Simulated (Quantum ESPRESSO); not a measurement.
**TiW under changes of volume**

One of the cells (16.055 Å³/atom); the others are scaled copies at fixed shape and fractional positions:

```xyz
2
Lattice="1.5937 -2.2546 0.0000 1.5937 2.2546 0.0000 0.0000 0.0000 4.4681" Properties=species:S:1:pos:R:3 pbc="T T T"
W     1.5937    0.0000    2.2341
Ti    0.0000    0.0000    0.0000
```

The cell comes from a database or a generator and needn't be the stable form of this composition.

- Program: Quantum ESPRESSO 7.5
- Functional: LDA
- Potentials or basis: GBRV 1.5 LDA
- Cutoff: 762 eV
- Density cutoff: 6095 eV
- k mesh: 10 × 10 × 6
- Occupations: fermi-dirac, width 0.05 eV
- Spin: no spin polarisation

```tsv
volume (Å³/atom)	energy over the lowest point (meV/atom)	pressure (GPa)
15.092	0.00	2.3
15.413	0.20	-2.3
15.734	?	?
16.055	26.16	-10.3
16.376	50.33	-13.7
16.697	81.00	-16.8
17.018	117.56	-19.6
```

Q: What does the run at 15.734 Å³/atom give?

A: Energy over the lowest point 9.21 meV/atom; pressure -6.5 GPa.

Worked out: A Birch-Murnaghan fit of order 3 (a polynomial in V^(-2/3)) to the other rows has its minimum at 15.24 Å³/atom with B0 = V·E''(V) = 220 GPa and B' = 3.8 at fixed shape and positions, which overstates the stiffness. It gives 9.20 meV/atom at 15.734 Å³/atom, against the run's 9.21, and -dE/dV = -6.5 GPa, against -6.5.

Energies are extrapolated to zero smearing.

Timing: 7 timed runs behind this (LDA single point; inputs of 2 atoms) needed 21 to 32 s of wall time each (median 28 s), on 2 MPI ranks of Intel Xeon 6975P-C (Granite Rapids). Launch command: `OMP_NUM_THREADS=1 mpirun -n 2 pw.x -nk 2 -in pw.in > pw.out`. The hosts were shared, so the times are rough.
